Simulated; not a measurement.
**LiAg: straining the crystal, equal strain of all cell vectors**

The task here is to estimate one member of a computed series from the others.

Computed with an electronic-structure code (DFT PBE, scalar-relativistic, plane waves, PAW, unless a step's input says otherwise).

2 further runs of the same task are left out: 2 set aside as unsound or not needed.

## Starting point

It takes space group Pm-3m (No. 221, cubic). The conventional cell has a = 3.180 Å, b = 3.180 Å, c = 3.180 Å, α = 90.00°, β = 90.00°, γ = 90.00°. Around Li (site symmetry m-3m) lie 8 Ag at 2.75 Å. Around Ag (site symmetry m-3m) lie 8 Li at 2.75 Å.

Structure file:

```
CELL_PARAMETERS angstrom
3.17955 0.00000 0.00000
0.00000 3.17955 0.00000
0.00000 0.00000 3.17955
ATOMIC_POSITIONS crystal
Li 0.50000 0.50000 0.50000
Ag 0.00000 0.00000 0.00000
```

It goes back to an entry of the Materials Project, which need not be the stable form.

This cell was relaxed beforehand with the same method: volume 16.07 Å³/atom, gap on the mesh none (metal).

The unstrained cell was computed beforehand with the same settings: E(σ→0) = -7795.6868 eV for 2 atoms, gap none (metal).

Set-up of the first run:

Input file input.yaml:

```yaml
crystal:
  lattice:
    - [3.1318562881, 0.0, 0.0]
    - [0.0, 3.1318562881, 0.0]
    - [0.0, 0.0, 3.1318562881]
  atoms:
    - { symbol: Li, position: [0.5, 0.5, 0.5] }
    - { symbol: Ag, position: [0.0, 0.0, 0.0] }
basis:
  ecutwfc: 420
kpoints:
  mp_grid: { grid: [14, 14, 14] }
hamiltonian:
  xc: pbe
scf:
  occupations: { method: gaussian, width: 0.1 }
output:
  forces: true
  stress: true
  eigenvalues: true
```

Among the steps run: At -1.5 %; The cell strained by +1.5 %; At -3.0 %; The cell strained by +3.0 %; At -4.5 %; At +4.5 %.

One table of the session follows, with a row left open; its other results are not shown here.

Lengths are those of the vectors of the cell that was run; stresses in GPa:

| strain (%) | ΔE (meV/atom) | a (Å) | b (Å) | c (Å) |
| --- | --- | --- | --- | --- |
| -4.5 | 43.9 | 3.036 | 3.036 | 3.036 |
| -3.0 | 18.3 | 3.084 | 3.084 | 3.084 |
| -1.5 | 4.3 | 3.132 | 3.132 | 3.132 |
| +0.0 | 0.0 | 3.180 | 3.180 | 3.180 |
| +1.5 | ? | ? | ? | ? |
| +3.0 | 15.2 | 3.275 | 3.275 | 3.275 |
| +4.5 | 32.3 | 3.323 | 3.323 | 3.323 |

**Question.** Estimate the row for strain (%) = +1.5.

Worked estimate for «ΔE (meV/atom)». A straight line through the neighbours (0.0, 0.0) and (3.0, 15.2) gives 0.0 + (15.2 − 0.0) × (1.5 − 0.0) / (3.0 − 0.0) = 7.6; a parabola fitted to 4 rows on both sides gives 4.0.

As computed: ΔE (meV/atom): 4.0; a (Å): 3.227; b (Å): 3.227; c (Å): 3.227. In «ΔE (meV/atom)» the line misses by +3.6 and the parabola by 0.0.

ΔE is over the unstrained cell. Stress in GPa, positive in compression, on the Cartesian axes of the input. 

Wall time of the runs with 2 atoms in the input: PBE single point (7 runs), 2.9 to 3.2 s each; PBE cell relaxation, 11 s. They ran on one thread (processor not recorded). This isn't a like-for-like benchmark. The program was a development build.
